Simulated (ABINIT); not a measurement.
# HgS (F-43m) in ABINIT: further runs

One crystal, HgS, is run at these levels: PBE; tasks: single point, relaxation of cell and atoms.

Program: ABINIT 10.8.3 (patched build). These are calculated values, not measurements. Logs are shortened: lines on timing, memory, paths and dates and some standing lists are left out, and cuts for length are marked. The log counts tension as positive stress, the text compression.

### 1 The crystal as given

The structure is cubic, space group F-43m (No. 216). The conventional cell has a = 5.852 Å, b = 5.852 Å, c = 5.852 Å, α = 90.00°, β = 90.00°, γ = 90.00°. Hg (site symmetry -43m) has 4 S at 2.53 Å as nearest neighbours. Around S (site symmetry -43m) lie 4 Hg at 2.53 Å.

Measurements of this composition are mostly on another form, of space group No. 152.

### 2 Single point, PBE

run.abi reads:

```
# Pseudopotentials
pp_dirpath "./"
pseudos "Hg.GGA_PBE-JTH.xml, S.GGA_PBE-JTH.xml"

# Structure
acell 7.8192648251 7.8192648251 7.8192648251
rprim
     0.0000000000     0.7071067812     0.7071067812
     0.7071067812     0.0000000000     0.7071067812
     0.7071067812     0.7071067812     0.0000000000
ntypat 2
znucl 80 16
natom 2
typat 1 2
xred
     0.0000000000     0.0000000000     0.0000000000
     0.7500000000     0.7500000000     0.7500000000

# Plane-wave basis
ecut 435.382180 eV
pawecutdg 32.0

# k points
kptopt 1
ngkpt 6 6 6
nshiftk 1
shiftk 0.0 0.0 0.0

# Exchange and correlation
ixc 11

# Bands and occupations
nband 13
occopt 3
tsmear 0.00183747

# SCF cycle
nstep 100
tolvrs 1.0e-9

# Output
iomode 3
prtwf 0
prtden 0
prteig 0
prtebands 0
enunit 1
```

Potentials or basis: JTH PAW PBE v2.0.

Started as:

```bash
> abinit run.abi > log 2>&1
```

run.abo:

```text
.Version 10.8.3 of ABINIT
 Symmetries : space group F-4 3 m (#216); Bravais cF (face-center cubic)
================================================================================
 Values of the parameters that define the memory need of the present run
     intxc =       0    ionmov =       0      iscf =      17    lmnmax =      18
     lnmax =       6     mgfft =      30  mpssoang =       3    mqgrid =    3001
     natom =       2  nloc_mem =       2    nspden =       1   nspinor =       1
    nsppol =       1      nsym =      24    n1xccc =       1    ntypat =       2
    occopt =       3   xclevel =       2
       mpw =        1044          nfft =       27000          nkpt =          16
 PAW method is used; the additional fine FFT grid is defined by:
   mgfftf=        40    nfftf =     64000
================================================================================
================================================================================

--------------------------------------------------------------------------------
------------- Echo of variables that govern the present computation ------------
--------------------------------------------------------------------------------
 -outvars: echo values of preprocessed input variables --------
            acell      7.8192648251E+00  7.8192648251E+00  7.8192648251E+00 Bohr
              amu      2.00590000E+02  3.20660000E+01
             ecut      1.60000000E+01 Hartree
           enunit           1
              ixc          11
         kptrlatt        6    0    0      0    6    0      0    0    6
          kptrlen      4.69155890E+01
            natom           2
            nband          13
            ngfft          30      30      30
          ngfftdg          40      40      40
             nkpt          16
            nstep         100
             nsym          24
           ntypat           2
           occopt           3
        pawecutdg      3.20000000E+01 Hartree
         pawxcdev           0
           prtden           0
        prtebands           0
           prteig           0
            prtwf           0
            rprim      0.0000000000E+00  7.0710678120E-01  7.0710678120E-01
                       7.0710678120E-01  0.0000000000E+00  7.0710678120E-01
                       7.0710678120E-01  7.0710678120E-01  0.0000000000E+00
          spgroup         216
           tolvrs      1.00000000E-09
           tsmear      1.83747000E-03 Hartree
            typat      1  2
           useylm           1
           xangst      0.0000000000E+00  0.0000000000E+00  0.0000000000E+00
                       4.3887749971E+00  4.3887749971E+00  4.3887749971E+00
            xcart      0.0000000000E+00  0.0000000000E+00  0.0000000000E+00
                       8.2935827727E+00  8.2935827727E+00  8.2935827727E+00
             xred      0.0000000000E+00  0.0000000000E+00  0.0000000000E+00
                       7.5000000000E-01  7.5000000000E-01  7.5000000000E-01
            znucl       80.00000   16.00000

================================================================================

 chkinp: Checking input parameters for consistency.
[... 136 lines left out ...]
    1       0.000000000000      0.000000000000      0.000000000000
    2       0.000000000000      0.000000000000     -0.000000000000

 cartesian coordinates (angstrom) at end:
    1      0.00000000000000     0.00000000000000     0.00000000000000
    2      4.38877499709447     4.38877499709447     4.38877499709447

 cartesian forces (hartree/bohr) at end:
    1     -0.00000000000000    -0.00000000000000     0.00000000000000
    2      0.00000000000000     0.00000000000000    -0.00000000000000
 frms,max,avg= 1.1656655E-29 1.8262468E-29   0.000E+00  0.000E+00  0.000E+00 h/b

 cartesian forces (eV/Angstrom) at end:
    1     -0.00000000000000    -0.00000000000000     0.00000000000000
    2      0.00000000000000     0.00000000000000    -0.00000000000000
 frms,max,avg= 5.9940930E-28 9.3909389E-28   0.000E+00  0.000E+00  0.000E+00 e/A
 length scales=  7.819264825100  7.819264825100  7.819264825100 bohr
              =  4.137776748651  4.137776748651  4.137776748651 angstroms
 Fermi (or HOMO) energy (eV) =   3.35188   Average Vxc (eV)=  -9.10649
 Eigenvalues (   eV  ) for nkpt=  16  k points:
 kpt#   1, nband= 13, wtk=  0.00463, kpt=  0.0000  0.0000  0.0000 (reduced coord)
  -9.97601   -3.79117   -3.79117   -3.79117   -2.88075   -2.88075    2.85889    3.31383
   3.31383    3.31383    9.32641    9.32641    9.32641
 prteigrs : prtvol=0 or 1, do not print more k-points.

--- !EnergyTerms
iteration_state     : {dtset: 1, }
comment             : Components of total free energy in Hartree
kinetic             :  1.51136787419486E+01
hartree             :  1.16146202270832E+01
xc                  : -6.92317418394577E+00
Ewald energy        : -4.25368314335439E+01
psp_core            :  2.44972772221960E+00
local_psp           : -3.42545858266129E+01
PAW spherical_terms :  1.98480086089349E+00
internal            : -5.25517638919577E+01
'-kT*entropy'       : -3.72597969044107E-05
total_energy        : -5.25518011517546E+01
total_energy_eV     : -1.43000735906238E+03
...

--- !EnergyTermsDC
iteration_state     : {dtset: 1, }
comment             : '"Double-counting" decomposition of free energy'
band_energy         : -1.67695714470419E+00
Ewald energy        : -4.25368314335439E+01
psp_core            :  2.44972772221960E+00
xc_dc               : -1.08222628154070E+01
PAW spherical_terms :  3.45573328223461E-02
internal            : -5.25517663386131E+01
'-kT*entropy'       : -3.72597969044107E-05
total_energy_dc     : -5.25518035984100E+01
total_energy_dc_eV  : -1.43000742563927E+03
...

--- !EnergyTermsWithPAWCore
iteration_state     : {dtset: 1, }
comment             : 'Components of total free energy, including PAW core contributions'
Total energy        : -2.00219225335962E+04
Total energy DC     : -2.00219225360428E+04
Total energy (eV)   : -5.44824267448796E+05
Total energy DC (eV): -5.44824267515373E+05
...

 Cartesian components of stress tensor (hartree/bohr^3)
  sigma(1 1)= -1.52725045E-04  sigma(3 2)=  0.00000000E+00
  sigma(2 2)= -1.52725045E-04  sigma(3 1)=  0.00000000E+00
  sigma(3 3)= -1.52725045E-04  sigma(2 1)=  0.00000000E+00

-Cartesian components of stress tensor (GPa)         [Pressure=  4.4933E+00 GPa]
- sigma(1 1)= -4.49332596E+00  sigma(3 2)=  0.00000000E+00
- sigma(2 2)= -4.49332596E+00  sigma(3 1)=  0.00000000E+00
- sigma(3 3)= -4.49332596E+00  sigma(2 1)=  0.00000000E+00

== END DATASET(S) ==============================================================
================================================================================

 -outvars: echo values of variables after computation  --------
            acell      7.8192648251E+00  7.8192648251E+00  7.8192648251E+00 Bohr
           etotal     -5.2551803598E+01
            fcart     -6.0874894865E-30 -6.0874894865E-30  1.8262468459E-29
                       6.0874894865E-30  6.0874894865E-30 -1.8262468459E-29
            rprim      0.0000000000E+00  7.0710678120E-01  7.0710678120E-01
                       7.0710678120E-01  0.0000000000E+00  7.0710678120E-01
                       7.0710678120E-01  7.0710678120E-01  0.0000000000E+00
           strten     -1.5272504521E-04 -1.5272504521E-04 -1.5272504521E-04
                       0.0000000000E+00  0.0000000000E+00  0.0000000000E+00
           xangst      0.0000000000E+00  0.0000000000E+00  0.0000000000E+00
                       4.3887749971E+00  4.3887749971E+00  4.3887749971E+00
             xred      0.0000000000E+00  0.0000000000E+00  0.0000000000E+00
                       7.5000000000E-01  7.5000000000E-01  7.5000000000E-01
 Calculation completed.
```

Run time: 18 s. Hardware: 1 thread of Arm Neoverse V1, shared host; peak memory 0.1 GiB.

What came out:

| Property | Result |
| --- | --- |
| Free energy | -1430.0074 eV |
| Pressure | 4.5 GPa |
| Band gap on the k mesh | none (metal or under the smearing width) |
| Valence electrons inside the program's atomic spheres | Hg 9.95; S 3.52 |

### 3 Single point, PBE

Edit run.abi of step 2 so:

```diff
@@ -2,3 +2,3 @@
 pp_dirpath "./"
-pseudos "Hg.GGA_PBE-JTH.xml, S.GGA_PBE-JTH.xml"
+pseudos "Hg.upf, S.upf"
 
@@ -14,9 +14,8 @@
 typat 1 2
-xred
+xcart
      0.0000000000     0.0000000000     0.0000000000
-     0.7500000000     0.7500000000     0.7500000000
+     8.2935827726     8.2935827726     8.2935827726
 
 # Plane-wave basis
-ecut 435.382180 eV
-pawecutdg 32.0
+ecut 29.0
 
@@ -32,3 +31,3 @@
 # Bands and occupations
-nband 13
+nband 17
 occopt 3
@@ -38,3 +37,3 @@
 nstep 100
-tolvrs 1.0e-9
+tolvrs 1.0e-10
```

Potentials or basis: PseudoDojo NC SR PBE v0.4.1 standard.

Started as:

```bash
> abinit run.abi > log 2>&1
```

It took 20 s on 1 thread of Arm Neoverse V2, shared host; peak memory 0.08 GiB.

The run converged. Its results:

* Free energy: -4834.5228 eV
* Band gap on the k mesh: none (metal or under the smearing width)
* Valence electrons inside the program's atomic spheres: Hg 16.52; S 3.87

Levels at points of the mesh, in eV from the Fermi level:
```tsv
k point	band 9	band 10	band 11	band 12	band 13	band 14	band 15	band 16	band 17
(0.00, 0.00, 0.00)	-6.22	-6.22	-0.49	-0.04	-0.04	-0.04	5.96	5.96	5.96
(0.50, 0.00, 0.00)	-6.15	-5.81	-5.56	-1.02	-1.02	1.56	6.71	6.71	6.89
(0.50, 0.50, 0.00)	-6.06	-5.79	-4.90	-2.37	-2.37	3.19	3.40	8.47	10.21
```

Caveat: the cutoff is too short for stress, so the log's stress isn't used.

### 4 Relaxation of cell and atoms, PBE

run.abi reads:

```
pp_dirpath "./"
pseudos "Hg.GGA_PBE-JTH.xml, S.GGA_PBE-JTH.xml"

acell 7.8192648251 7.8192648251 7.8192648251
rprim
     0.0000000000     0.7071067812     0.7071067812
     0.7071067812     0.0000000000     0.7071067812
     0.7071067812     0.7071067812     0.0000000000
ntypat 2
znucl 80 16
natom 2
typat 1 2
chkprim 0
chksymtnons 0
tolsym 1.0e-6
xred
            0.0            0.0            0.0
            3/4            3/4            3/4

ecut 544.227725 eV
pawecutdg 40.0
ecutsm 0.5

kptopt 1
ngkpt 6 6 6
nshiftk 1
shiftk 0.0 0.0 0.0

ixc 11

nband 13
occopt 3
tsmear 0.00183747

nstep 80
tolvrs 1.0e-10

iomode 3
prteig 0
prtebands 0
prtwf 0
prtden 0

ionmov 2
optcell 2
ntime 50
tolmxf 2.0e-5
dilatmx 1.08
```

Potentials or basis: JTH PAW PBE v2.0.

Started as:

```bash
> abinit run.abi > log 2>&1
```

Run time: 1.7 min. Hardware: 1 thread of Intel Xeon Platinum 8488C (Sapphire Rapids), shared host; peak memory 0.13 GiB.

The run converged. Its results:

- Free energy: -1430.0689 eV
- Relaxed volume: 26.97 Å³/atom
- Relaxed cell: a = 4.241 Å, b = 4.241 Å, c = 4.241 Å, α = 60.00°, β = 60.00°, γ = 60.00°
- Space group after relaxing (to 0.05 Å): F-43m (No. 216)
- Energy gained by relaxing: 25.2 meV/atom
- Ionic steps: 5
- Pressure after relaxing: 0.0 GPa
- Band gap on the k mesh: none (metal or under the smearing width)

The path:
| step | energy change (eV) | largest force (eV/Å) | pressure (GPa) | volume (Å³) |
| --- | --- | --- | --- | --- |
| 1 | 0.0000 | 0.0000 | 4.50 | 50.09 |
| 2 | -0.0175 | 0.0000 | 3.55 | 50.79 |
| 3 | -0.0501 | 0.0000 | 0.31 | 53.61 |
| 4 | -0.0504 | 0.0000 | 0.03 | 53.90 |
| 5 | -0.0504 | 0.0000 | 0.00 | 53.93 |

Final structure:
```
CELL_PARAMETERS angstrom
0.00000 2.99875 2.99875
2.99875 0.00000 2.99875
2.99875 2.99875 0.00000
ATOMIC_POSITIONS crystal
Hg 0.00000 0.00000 0.00000
S 0.75000 0.75000 0.75000
```

Spin-orbit coupling is left out, which matters for the levels of Hg. Zero-point motion and thermal expansion aren't in these numbers.

### 5 Single point, PBE, spin-orbit coupling, no magnetisation

run.abi reads:

```
pp_dirpath "./"
pseudos "Hg.GGA_PBE-JTH.xml, S.GGA_PBE-JTH.xml"

acell 3*1.0 Angstrom
rprim
     0.0000000000     2.9258500000     2.9258500000
     2.9258500000     0.0000000000     2.9258500000
     2.9258500000     2.9258500000     0.0000000000
ntypat 2
znucl 80 16
natom 2
typat 1 2
xred
     0.0000000000     0.0000000000     0.0000000000
     0.7500000000     0.7500000000     0.7500000000

ecut 16.0
pawecutdg 32.0

kptopt 4
ngkpt 6 6 6
nshiftk 1
shiftk 0.0 0.0 0.0

ixc 11

nband 26
occopt 3
tsmear 0.05 eV

nspinor 2
nspden 1
pawspnorb 1

nstep 100
tolvrs 1.0e-9

iomode 3
prtwf 0
prtden 0
prteig 0
prtebands 0
enunit 2
```

Started as:

```bash
> abinit run.abi > log 2>&1
```

Wall time 2 min (1 thread of Intel Xeon Platinum 8488C (Sapphire Rapids), shared host); peak memory 0.12 GiB.

It converged, with:

- Free energy: -1430.3142 eV
- Pressure: 3.8 GPa
- Band gap on the k mesh: 0.12 eV, direct
- Valence electrons inside the program's atomic spheres: Hg 9.95; S 3.52

Levels at points of the mesh, in eV from the valence-band top:
```tsv
k point	band 14	band 15	band 16	band 17	band 18	band 19	band 20	band 21	band 22	band 23
(0.00, 0.00, 0.00)	-0.42	0.00	0.00	0.00	0.00	0.12	0.12	5.03	5.03	6.45
(0.50, 0.00, 0.00)	-5.16	-0.98	-0.98	-0.93	-0.93	1.62	1.62	6.32	6.32	7.02
(0.50, 0.50, 0.00)	-4.71	-2.38	-2.38	-2.26	-2.26	3.27	3.27	3.44	3.44	8.58
```

As with any semilocal functional, this PBE gap is likely too small.

### 6 The runs side by side

| task | potentials or basis | spin | cell | cutoff (eV) | fine-grid cutoff | cell freedom (optcell) | optimiser (ionmov) | cutoff smearing ecutsm (Ha) | force stop (Ha/bohr) | gap on the mesh (eV) | pressure (GPa) |
| --- | --- | --- | --- | --- | --- | --- | --- | --- | --- | --- | --- |
| single point | JTH PAW PBE v2.0 | off | as given | 435 | 870.764 eV | - | - | - | - | none | 4.5 |
| single point | PseudoDojo NC SR PBE v0.4.1 standard | off | as given | 789 | - | - | - | - | - | none | - |
| relaxation of cell and atoms | JTH PAW PBE v2.0 | off | relaxed | 544 | 1088.46 eV | 2 | 2 | 0.5 | 2e-05 | none | 0.0 |
| single point | JTH PAW PBE v2.0 | SOC, no magnetisation | as given | 435 | 870.764 eV | - | - | - | - | 0.12 | 3.8 |

Alike in all rows: level PBE; k mesh 6 × 6 × 6; smearing fermi-dirac 0.05 eV.

Total energies depend on the potentials used, so only differences within one code and one set of settings carry meaning.
